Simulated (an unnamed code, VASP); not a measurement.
# Two plane-wave programs on CoO2

```xyz
3
Lattice="2.4118 -1.3875 0.0000 2.4118 1.3875 0.0000 -1.5886 0.0000 8.3478" Properties=species:S:1:pos:R:3 pbc="T T T"
Co    0.0000    0.0000    0.0000
O     1.6281    0.0000    7.4118
O     1.6070    0.0000    0.9360
```

Alike in both runs: task single point; functional PBE; k mesh 6 × 6 × 2; occupations gaussian, width 0.1 eV; collinear spin.

|  | VASP | unnamed code |
| --- | --- | --- |
| version | VASP 6.6.1 | unnamed code |
| potentials or method | VASP PAW PBE potentials, release 64 (Co, O) | scalar-relativistic, plane waves, PAW |
| plane-wave cutoff (eV) | 520 | 420 |
| valence electrons in the cell | 21 | 29 |

```tsv
	VASP	unnamed code	unnamed code less VASP
gap on the k mesh at the Fermi level (eV)	none	none	-
pressure (GPa)	3.3	3.2	-0.10
largest component of the traceless stress (GPa)	1.66	1.65	-0.007
rms of the force components (eV/Å)	0.148	0.139	-0.0094
net moment per atom (μB)	0.33	0.33	0.000
size of the moment on the site where the two differ most (μB)	0.76	0.71	-0.048
```

Site moments also hang on the region over which each program counts them. Atom by atom the forces differ by 0.009 eV/Å (rms over components). A gap of «none» marks a metal or a gap that the smearing closes. The two sets of potentials don't hold the same shells in valence.

Caveats: the k mesh is coarse (spacing up to 0.44 Å⁻¹), so the values aren't converged; a cell with one magnetic atom can't hold antiferromagnetic order, which such compounds often take; semilocal functionals often make such compounds metallic where correlation or magnetic order opens a gap, which also shifts bond lengths. With open d or f shells a metallic result of PBE can be an artefact of self-interaction; +U or a hybrid may open a gap.

How long it took:

|  | VASP | unnamed code |
| --- | --- | --- |
| wall time | not given | 14 s |
| run on | 1 core | 1 thread |
| processor | Intel Xeon 6975P-C (Granite Rapids) | not recorded |
| launch command | `mpirun -np 1 vasp_std > vasp.out` | `dft run input.yaml --threads 1 --pin off --max-ram 1331MiB --backend cpu --events-out ev --progress --plain --runs-dir out` |

Each run was timed once on a host shared with other jobs, which can slow it. A time includes anything else that the run computed. The unnamed code was a development build. These times show the scale of the cost.
